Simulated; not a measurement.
# YbI2 (P-3m1): band structure with PBEsol

Aim: the band structure of YbI2 with PBEsol.

Everything below comes from runs of the program. Logs are shortened: lines on timing, memory, paths and dates and some standing lists are left out, and cuts for length are marked.

### Step 1. The structure

The structure is trigonal, space group P-3m1 (No. 164). The conventional cell has a = 4.496 Å, b = 4.496 Å, c = 7.697 Å, α = 90.00°, β = 90.00°, γ = 120.00°. Around Yb (site symmetry -3m) lie 6 I at 3.15 Å. I (site symmetry 3m) has 3 Yb at 3.15 Å as nearest neighbours.

The cell comes from a database or a generator and needn't be the stable form of this composition.

### Step 2. Band structure, PBEsol, collinear spin, ferromagnetic start

input.yaml reads:

```yaml
crystal:
  lattice:
    - [4.4956981404, 0.0, 0.0]
    - [-2.2478490702, 3.8933887973, 0.0]
    - [0.0, 0.0, 7.697032]
  atoms:
    - { symbol: Yb, position: [0.0, 0.0, 0.0], spin: 1.0 }
    - { symbol: I, position: [0.6666666667, 0.3333333333, 0.230881] }
    - { symbol: I, position: [0.3333333333, 0.6666666667, 0.769119] }
hamiltonian:
  xc: pbesol
  pseudopotentials: { kind: paw }
magnetization:
  spin_polarized: true
kpoints:
  mp_grid: { grid: [7, 7, 4] }
  band_path:
    path:
      - [[0.0, 0.0, 0.0], [0.5, 0.0, 0.0], [0.3333333333, 0.3333333333, 0.0], [0.0, 0.0, 0.0], [0.0, 0.0, 0.5], [0.5, 0.0, 0.5], [0.3333333333, 0.3333333333, 0.5], [0.0, 0.0, 0.5]]
      - [[0.5, 0.0, 0.5], [0.5, 0.0, 0.0]]
      - [[0.3333333333, 0.3333333333, 0.0], [0.3333333333, 0.3333333333, 0.5]]
    npoints: 14
scf:
  occupations: { method: fermi_dirac, width: 0.05 }
  n_extra_bands: 7
output:
  forces: true
  stress: true
  eigenvalues: true
  fatbands: true
```

Potentials or basis: built-in PAW.

Command:

```console
dft run input.yaml --threads 2 --pin off --max-ram 5632MiB --backend cpu --events-out ev --progress --plain --runs-dir out
```

Output:

```text
Warning: where an SCF of this run starts from atoms to list the orders of its open shells, Yb (site 0, from 0) starts with 0.44 μB on its 4f shell and 0.44 μB on its 5d shell, in the place of the 1.00 μB that the deck gives it: its open shells can hold no more by Hund's first rule. To start from spheres of the given moment, type scf.initial_density.shell_occupations: []
Warning: RAYON_NUM_THREADS=2 ignored (pool sized by the plan → 2); use --threads N
Yb: projections on atomic orbitals take those of the free atom [Kr 4d10] 4f14 5s2 5p6 5d0 6s2, of charge +0.00 (hamiltonian.pseudopotentials.projection_atoms); the dataset's partial waves leave at most 1.5e-4 of an orbital's norm unspanned inside its sphere
scf.n_extra_bands = 7 over 29 filled bands (N_el = 58.0): the run solves 36 bands
Engine: dft, aarch64-unknown-linux-gnu
Pseudopotentials: kind: paw
Pseudopotential: Yb, paw, valence charge 24, recommended cutoff 420 eV (normal), Yb.paw
Pseudopotential: I, paw, valence charge 17, recommended cutoff 420 eV (normal), I.paw
Functional definition: PBEsol
  exchange = pbesol_x
  correlation = pbesol_c
Crystal: 3 atoms, lattice volume = 134.725 Å³
Basis set: ecut = 420 eV, 2623 PW (Γ), exchange–correlation on 64×64×108 points (8 copies of the dense FFT grid, shifted against one another)
Bands: 36, of which v1, the nominal top of the filled ones, is band 29 counted from 1 (28 counted from 0)
Symmetry: 12 space group operations
Space group: P-3m1 (ITA 164), of the structure as read, at distance tolerance 5.1e-5 Å
Magnetic group: BNS 164.85 (UNI 1315), of the structure as read, at distance tolerance 5.1e-5 Å
k-points: 28 of 196
Non-local potential: Yb, projectors of the file, l = 0: 3, l = 1: 2, l = 2: 2, l = 3: 3
Non-local potential: I, projectors of the file, l = 0: 2, l = 1: 2, l = 2: 2, l = 3: 2
PAW form: soft (Blöchl's): semilocal exchange-correlation on the pseudo side does not see the compensation charge
PAW frozen core: Yb, regenerated for the run's functional, and the local potential with it (the file was generated under x = pbe(κ = 0.804, μ = 0.2195149727645171), c = pbe(β = 0.06672455060314922))
PAW frozen core: I, regenerated for the run's functional, and the local potential with it (the file was generated under x = pbe(κ = 0.804, μ = 0.2195149727645171), c = pbe(β = 0.06672455060314922))
PAW one-centre angular grid: Yb, 590 points (default); XC on 64 Gauss nodes
PAW one-centre angular grid: I, 590 points (default); XC on 64 Gauss nodes
Initial density: superposition of atomic densities (chi_scale 0.1, normalization cell)
Starting moments: Σ|m| = 1 μB on 1 of 3 sites
Initial wavefunctions: pseudopotential atomic-orbital guess
Functional: x = pbesol(κ = 0.804, μ = 0.12345679012345678), c = pbesol(β = 0.046)
iter 1 solved again at ethr=5.82e-4 eV; its pass at ethr=3.10e-3 eV (dr2=3.37e-1 eV) is discarded
SCF iter   1: F=—  HF=-28545.036406 eV  |F-HF|=—  |Δ(HF+E_count)|=         —  Δρ=1.74e-2 (↑1.35e-2 ↓1.74e-2)  dr2=3.56e-1  dr2_m=2.44e-1  M=0.218 μB ∫|m|=0.268 μB  β_m=0.30  ethr=5.82e-4  ⟨swp⟩=1.4  Hψ=10538  notcnv=0
Mixer restart at iter 1: flushing history
preconditioner: auto → Resta (q_TF=auto, 2.371 Å⁻¹)  ε∞=8.8  [insulator: Δε(μ)=0.155 eV  Ē_g=6.271 eV  σ=0.050 eV  W_gap=0.64  n_scr=34 (ndim 8)  ℏωp=17.5 eV  f_vac=0.215  D(μ)=3.26/eV (n_scr^D=22)  ε∞_Penn≈8.8]
spin=Collinear: Resta preconditioning applied to the charge; magnetization (m = ρ↑ − ρ↓) channel mixes plain (no charge-response kernel on spin).
SCF iter   2: F=—  HF=-28545.136377 eV  |F-HF|=—  |Δ(HF+E_count)|=   1.00e-1  Δρ=1.38e-2 (↑1.07e-2 ↓1.38e-2)  dr2=2.23e-1  dr2_m=1.56e-1  M=0.172 μB ∫|m|=0.214 μB  β_m=0.59  ethr=5.82e-4  ⟨swp⟩=2.8  Hψ=3352  notcnv=0
SCF iter   3: F=—  HF=-28545.438055 eV  |F-HF|=—  |Δ(HF+E_count)|=   3.02e-1  Δρ=8.51e-3 (↑5.63e-3 ↓8.51e-3)  dr2=2.46e-1  dr2_m=2.97e-3  M=0.005 μB ∫|m|=0.029 μB  β_m=0.49  ethr=3.85e-4  ⟨swp⟩=3.0  Hψ=3803  notcnv=0  defer=66
SCF iter   4: F=—  HF=-28545.495615 eV  |F-HF|=—  |Δ(HF+E_count)|=   5.76e-2  Δρ=3.38e-3 (↑3.38e-3 ↓1.21e-3)  dr2=3.45e-2  dr2_m=2.03e-3  M=0.000 μB ∫|m|=0.015 μB  β_m=0.75  ethr=3.85e-4  ⟨swp⟩=3.3  Hψ=4529  notcnv=0  defer=66
SCF iter   5: F=—  HF=-28545.525161 eV  |F-HF|=—  |Δ(HF+E_count)|=   2.95e-2  Δρ=3.40e-3 (↑6.10e-4 ↓3.40e-3)  dr2=2.39e-2  dr2_m=3.39e-3  M=0.000 μB ∫|m|=0.007 μB  β_m=0.74  ethr=5.95e-5  ⟨swp⟩=2.2  Hψ=3270  notcnv=0  defer=79
SCF iter   6: F=—  HF=-28545.534865 eV  |F-HF|=—  |Δ(HF+E_count)|=   9.70e-3  Δρ=1.07e-3 (↑6.81e-4 ↓1.07e-3)  dr2=2.40e-3  dr2_m=9.57e-5  M=-0.000 μB ∫|m|=0.007 μB  β_m=0.87  ethr=4.12e-5  ⟨swp⟩=3.2  Hψ=4676  notcnv=0  defer=79
SCF iter   7: F=—  HF=-28545.541087 eV  |F-HF|=—  |Δ(HF+E_count)|=   6.22e-3  Δρ=5.22e-4 (↑1.50e-4 ↓5.22e-4)  dr2=7.70e-4  dr2_m=7.97e-5  M=0.000 μB ∫|m|=0.001 μB  β_m=0.93  ethr=4.14e-6  ⟨swp⟩=3.0  Hψ=5135  notcnv=0  defer=82
SCF iter   8: F=—  HF=-28545.541576 eV  |F-HF|=—  |Δ(HF+E_count)|=   4.88e-4  Δρ=2.33e-4 (↑7.14e-5 ↓2.33e-4)  dr2=2.04e-4  dr2_m=1.15e-5  M=0.000 μB ∫|m|=0.000 μB  β_m=0.96  ethr=1.33e-6  ⟨swp⟩=2.0  Hψ=3130  notcnv=0  defer=79
SCF iter   9: F=—  HF=-28545.541727 eV  |F-HF|=—  |Δ(HF+E_count)|=   1.52e-4  Δρ=5.41e-5 (↑4.07e-5 ↓5.41e-5)  dr2=1.38e-5  dr2_m=1.02e-7  M=-0.000 μB ∫|m|=0.000 μB  β_m=0.98  ethr=3.51e-7  ⟨swp⟩=2.3  Hψ=3663  notcnv=0  defer=78
SCF iter  10: F=—  HF=-28545.541754 eV  |F-HF|=—  |Δ(HF+E_count)|=   2.68e-5  Δρ=3.54e-5 (↑1.65e-5 ↓3.54e-5)  dr2=3.97e-6  dr2_m=1.47e-7  M=-0.000 μB ∫|m|=0.000 μB  β_m=0.99  ethr=2.38e-8  ⟨swp⟩=2.2  Hψ=3324  notcnv=0  defer=78
SCF iter  11: F=—  HF=-28545.541762 eV  |F-HF|=—  |Δ(HF+E_count)|=   7.91e-6  Δρ=9.65e-6 (↑9.65e-6 ↓5.60e-6)  dr2=3.80e-7  dr2_m=7.61e-9  M=-0.000 μB ∫|m|=0.000 μB  β_m=1.00  ethr=6.84e-9  ⟨swp⟩=2.7  Hψ=3830  notcnv=0  defer=78
SCF iter  12: F=—  HF=-28545.541763 eV  |F-HF|=—  |Δ(HF+E_count)|=   4.03e-7  Δρ=7.53e-6 (↑7.53e-6 ↓7.01e-6)  dr2=2.56e-7  dr2_m=1.60e-10  M=0.000 μB ∫|m|=0.000 μB  β_m=0.78  ethr=6.54e-10  ⟨swp⟩=3.0  Hψ=4483  notcnv=0  defer=78
SCF iter  13: F=—  HF=-28545.541763 eV  |F-HF|=—  |Δ(HF+E_count)|=   1.77e-8  Δρ=2.67e-6 (↑2.67e-6 ↓2.44e-6)  dr2=3.58e-8  dr2_m=3.67e-11  M=0.000 μB ∫|m|=0.000 μB  β_m=0.89  ethr=4.41e-10  ⟨swp⟩=2.0  Hψ=3225  notcnv=0  defer=78
SCF iter  14: F=-28545.541763 eV  HF=-28545.541763 eV  |F-HF|=1.91e-8  |Δ(HF+E_count)|=   1.09e-8  Δρ=1.60e-6 (↑1.60e-6 ↓1.55e-6)  dr2=1.25e-8  dr2_m=2.15e-12  M=-0.000 μB ∫|m|=0.000 μB  ethr=6.17e-11  ⟨swp⟩=11.0  Hψ=10163  notcnv=0
SCF 1 converged in 14 iterations: F = -28545.541763 eV  dr2 = 1.25e-8
WARN: the starting moments were not kept: the SCF closed with an absolute magnetisation of 8.0e-7 μB, where they sum to 1 μB in size (1 site). That is at most 0.1 of that sum. Measured as dr2_m measures the in/out step, that magnetisation stands 3.9e-14 eV from none, at or under the dr2_threshold of 1.0e-7 eV: it is no larger than a step whose dr2_m would equal this threshold. The system may hold no moment; this SCF shows only that its start led to no more than that. To try another start: raise the starting moments (crystal.atoms[].spin, magnetization.per_species, magnetization.initial_magnetization, or on a non-collinear deck that types none of these the spinor_matrix: blocks that start its atoms; where the total moment is fixed, keep their sum and leave initial_magnetization as it is; typed ones take the place of any that the run laid by itself, positive ones on a crystal's lanthanoids without a Hubbard term where scf.initial_density.shell_occupations: [] is typed) or, if the notice of its spin-set hold's release reads "site moments contracting" or "site moments show no strong build", lengthen the hold (scf.mixing.spin_hold: { on: { confirm: 4 } }). Each may lead to a state that holds a moment. A second SCF, from the converged charge density, with the starting moments and any scf.initial_density.shell_occupations laid on it anew, would have followed, and was not run: the deck does not ask for one (magnetization.retry_lost_moments is false, the default). To let it run, set magnetization.retry_lost_moments: true and run the deck again, where that key's refused combinations let it; where memory then withholds it, that run's warning says so.
NSCF: frozen V_eff on 129 k-points
SCF converged after 14 iterations
Magnetization: -0.0000 μB (29.0000 up, 29.0000 down)
Absolute magnetization: 0.0000 μB (∫|ρ↑−ρ↓|, with the PAW one-centre terms)
Spin contamination: 0.0000 ħ² per cell (⟨S²⟩ above its minimum at these occupations)
Per-site moments (μB) at R_I (Å): [(-1.4691787054287046e-8, 1.297584922971849), (1.1065134743003969e-7, 1.297584922971849), (1.1065134741086523e-7, 1.297584922971849)]
Free energy (F): -28545.541763 eV
Harris-Foulkes:  -28545.541763 eV  (|F-HF|=1.91e-8)
Internal energy: -28545.541675 eV  (E = F + TS)
E sigma→0 (E₀):  -28545.541719 eV
Entropy (-TS):   -0.000088 eV (-0.029 meV/atom)
Fermi energy:    7.418684 eV
--- Per-component energies (eV) ---
  E_band       = -876.998622
  E_kinetic    = 729.531353
  E_local      = -12930.325722  (includes V_loc(G=0)·N_el)
  E_nonlocal   = 390.476197
  E_hartree    = 6061.526869
  E_xc         = -414.185835
  E_vxc        = -456.726198  (∫ρ·V_xc dr)
  E_paw        = -16718.326145  (= ΣΔE_a)
  E_vpaw       = -733.017895  (= ΣTr[D̂ρ^β])
  E_aug_tail   = 0.000033  (compensation charges beyond the density's cutoff)
  E_ewald      = -5666.191903
  E_core_change = 1.953478  (= ΣΔE_core)
  E_smearing   = -0.000088  (= −TS)
  E_closure    = 0.000000  (closes the sum)
  Σ components = -28545.541763   (vs F -28545.541763, Δ=0.00e0)
--- Forces (eV/Å), atoms counted from 1 ---
  atom   1  Yb     0.00000000    -0.00000000     0.00000000
  atom   2  I      0.00000000     0.00000000    -0.18988172
  atom   3  I      0.00000000    -0.00000000     0.18988172
  max |Σ_I F_I| component: 2.89e-19 eV/Å
--- Stress (GPa, compression-positive) ---
       -1.390123       0.000000       0.000000
       -0.000000      -1.390123      -0.000000
        0.000000      -0.000000      -1.001423
  P = ⅓ Tr σ = -1.2606 GPa (-12.606 kbar)
--- Band table (eV; the first three rows and the last of 56) ---
  k-point 0 ↑: bands = ["-44.7642", "-39.2500", "-39.2500", "-39.2500", "-39.2500", "-39.2437", "-39.2437", "-39.2435", "-39.2435", "-39.2398", "-39.2397", "-17.3017", "-17.2604", "-17.2604", "-7.3306", "-6.9086", "1.5776", "3.1501", "3.1501", "3.7985", "3.8612", "3.8612", "6.7732", "6.8021", "6.8021", "6.8250", "6.8839", "6.8873", "6.8873", "7.9474", "9.0050", "9.0050", "9.0770", "9.4648", "10.5358", "10.5358"]
  k-point 1 ↑: bands = ["-44.7642", "-39.2500", "-39.2500", "-39.2500", "-39.2500", "-39.2437", "-39.2437", "-39.2435", "-39.2435", "-39.2398", "-39.2398", "-17.3017", "-17.2604", "-17.2604", "-7.3098", "-6.9337", "1.7294", "3.1627", "3.1627", "3.4943", "3.8429", "3.8429", "6.7719", "6.8023", "6.8023", "6.8250", "6.8706", "6.8858", "6.8858", "8.2222", "8.9901", "8.9901", "9.2226", "9.6021", "10.6198", "10.6198"]
  k-point 2 ↑: bands = ["-44.7642", "-39.2500", "-39.2500", "-39.2500", "-39.2500", "-39.2437", "-39.2437", "-39.2435", "-39.2435", "-39.2398", "-39.2398", "-17.3017", "-17.2604", "-17.2604", "-7.2860", "-6.9619", "1.9358", "3.1541", "3.1759", "3.1759", "3.8239", "3.8239", "6.7711", "6.8025", "6.8025", "6.8250", "6.8634", "6.8844", "6.8844", "8.3900", "8.9755", "8.9755", "9.4760", "9.9078", "10.7130", "10.7130"]
  k-point 27 ↓: bands = ["-44.7635", "-39.2499", "-39.2498", "-39.2498", "-39.2497", "-39.2437", "-39.2437", "-39.2436", "-39.2435", "-39.2396", "-39.2396", "-17.3041", "-17.2896", "-17.2842", "-6.8883", "-6.8852", "1.8300", "2.2074", "2.4341", "2.8772", "3.1782", "3.2620", "6.7745", "6.7795", "6.7863", "6.7990", "6.8122", "6.8142", "6.8182", "9.0681", "9.1556", "9.9745", "10.3844", "10.9385", "11.2059", "11.4469"]
```

It took 42 s on 2 threads of Arm Neoverse V1, shared host; peak memory 0.77 GiB.

What came out:

| Item | Value |
| --- | --- |
| Free energy | -28545.5418 eV |
| Pressure | -1.3 GPa |
| Largest force | 0.190 eV/Å |
| Band gap on the k mesh | 0.91 eV, indirect (least direct gap 0.94 eV) |
| Band gap along the path | 0.87 eV, indirect (least direct gap 0.90 eV) |
| Net moment | 0.00 μB per cell |
| Absolute moment | 0.00 μB per cell |

Forces in eV/Å, atoms in the order of the input:
```
Yb   0.000  0.000  0.000
I    0.000  0.000 -0.190
I    0.000  0.000  0.190
```

Levels at the corners of the path, in eV from the valence-band top:
Spin up:
| point | band 27 | band 28 | band 29 | band 30 | band 31 | band 32 |
| --- | --- | --- | --- | --- | --- | --- |
| Γ | 0.00 | 0.00 | 0.00 | 1.06 | 2.12 | 2.12 |
| M | -0.07 | -0.06 | -0.03 | 0.87 | 2.53 | 3.09 |
| K | -0.07 | -0.07 | -0.07 | 2.14 | 2.71 | 2.71 |
| Γ | 0.00 | 0.00 | 0.00 | 1.06 | 2.12 | 2.12 |
| A | -0.02 | 0.00 | 0.00 | 1.50 | 2.09 | 2.09 |
| L | -0.07 | -0.05 | -0.03 | 0.93 | 2.27 | 2.79 |
| H | -0.08 | -0.08 | -0.07 | 2.50 | 2.50 | 2.51 |
| A | -0.02 | 0.00 | 0.00 | 1.50 | 2.09 | 2.09 |
| L | -0.07 | -0.05 | -0.03 | 0.93 | 2.27 | 2.79 |
| M | -0.07 | -0.06 | -0.03 | 0.87 | 2.53 | 3.09 |
| K | -0.07 | -0.07 | -0.07 | 2.14 | 2.71 | 2.71 |
| H | -0.08 | -0.08 | -0.07 | 2.50 | 2.50 | 2.51 |
Spin down:
| point | band 25 | band 26 | band 27 | band 28 | band 29 | band 30 | band 31 | band 32 | band 33 | band 34 |
| --- | --- | --- | --- | --- | --- | --- | --- | --- | --- | --- |
| Γ | -0.09 | -0.06 | 0.00 | 0.00 | 0.00 | 1.06 | 2.12 | 2.12 | 2.19 | 2.58 |
| M | -0.09 | -0.08 | -0.07 | -0.06 | -0.03 | 0.87 | 2.53 | 3.09 | 3.84 | 4.02 |
| K | -0.11 | -0.08 | -0.07 | -0.07 | -0.07 | 2.14 | 2.71 | 2.71 | 3.55 | 3.91 |
| Γ | -0.09 | -0.06 | 0.00 | 0.00 | 0.00 | 1.06 | 2.12 | 2.12 | 2.19 | 2.58 |
| A | -0.08 | -0.06 | -0.02 | 0.00 | 0.00 | 1.50 | 2.09 | 2.09 | 2.59 | 3.02 |
| L | -0.09 | -0.08 | -0.07 | -0.05 | -0.03 | 0.93 | 2.27 | 2.79 | 3.81 | 3.84 |
| H | -0.11 | -0.09 | -0.08 | -0.08 | -0.07 | 2.50 | 2.50 | 2.51 | 3.75 | 4.20 |
| A | -0.08 | -0.06 | -0.02 | 0.00 | 0.00 | 1.50 | 2.09 | 2.09 | 2.59 | 3.02 |
| L | -0.09 | -0.08 | -0.07 | -0.05 | -0.03 | 0.93 | 2.27 | 2.79 | 3.81 | 3.84 |
| M | -0.09 | -0.08 | -0.07 | -0.06 | -0.03 | 0.87 | 2.53 | 3.09 | 3.84 | 4.02 |
| K | -0.11 | -0.08 | -0.07 | -0.07 | -0.07 | 2.14 | 2.71 | 2.71 | 3.55 | 3.91 |
| H | -0.11 | -0.09 | -0.08 | -0.08 | -0.07 | 2.50 | 2.50 | 2.51 | 3.75 | 4.20 |

Caveat: spin-orbit coupling is left out, which moves the levels of the heavy elements; this functional lacks dispersion, which binds the layers, so the pressure and a relaxed spacing across them are unreliable; without U or exact exchange the f levels are misplaced, which can shift volumes; the PAW data sets come from PBE, with cores solved anew for the run's functional, which leaves a small shift of forces and pressure; the starting moments weren't kept. Expect the measured gap to be larger: semilocal functionals such as PBEsol lack the derivative discontinuity.

### Step 3. The reference run

An earlier run on the cell as given: functional PBEsol; potentials or basis built-in PAW; cutoff 420 eV (not typed: the program's choice for these potentials); k mesh 7 × 7 × 4; occupations fermi-dirac, width 0.05 eV; collinear spin, ferromagnetic start; starting moments [1.0, 0.0, 0.0] μB.

* Pressure: -1.3 GPa
* Largest force: 0.190 eV/Å
* Band gap on the k mesh: 0.91 eV, indirect (least direct gap 0.94 eV)
* Net moment: 0.00 μB per cell
* Absolute moment: 0.00 μB per cell
